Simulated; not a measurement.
SrCd: changes ranked by their effect on the pressure

```
CELL_PARAMETERS angstrom
4.03563 0.00000 0.00000
0.00000 4.03563 0.00000
0.00000 0.00000 4.03563
ATOMIC_POSITIONS crystal
Sr 0.50000 0.50000 0.50000
Cd 0.00000 0.00000 0.00000
```

Atom numbers follow the list: Sr1, Cd2.

The cell is the one relaxed in the Materials Project (mp-30496), not relaxed further here; entries there can be hypothetical.

Level of theory: DFT, r2SCAN, all-electron LAPW, scalar-relativistic.

Sampling and basis: a Γ-centred 9×9×9 k mesh, Fermi–Dirac smearing of 0.05 eV, basis error target 0.5 meV/atom, no spin polarisation.

In this reference run the pressure is 0.1 GPa (positive in compression). Each change below is made alone, on the same k mesh, with fractional coordinates held unless an atom is moved; x, y and z are the Cartesian axes.

Question: One change shifts the pressure by +0.6 GPa. Which?
A. functional pbesol
B. no relativity
C. xy engineering shear strain of -1 %
D. volume scaled by 0.98
E. volume scaled by 1.02
F. functional lda

Answer: D. The others give: no relativity, +1.3 GPa; xy engineering shear strain of -1 %, 0.0 GPa; volume scaled by 1.02, -0.5 GPa; functional pbesol, -1.2 GPa; functional lda, -2.8 GPa.

Time and hardware: 7 timed runs behind this (inputs of 2 atoms) took 6.3 to 31 s of wall time each (median 13 s), on one thread of Intel Xeon Platinum 8488C (Sapphire Rapids), where recorded. Some hosts were shared with other jobs. The program was a development build.
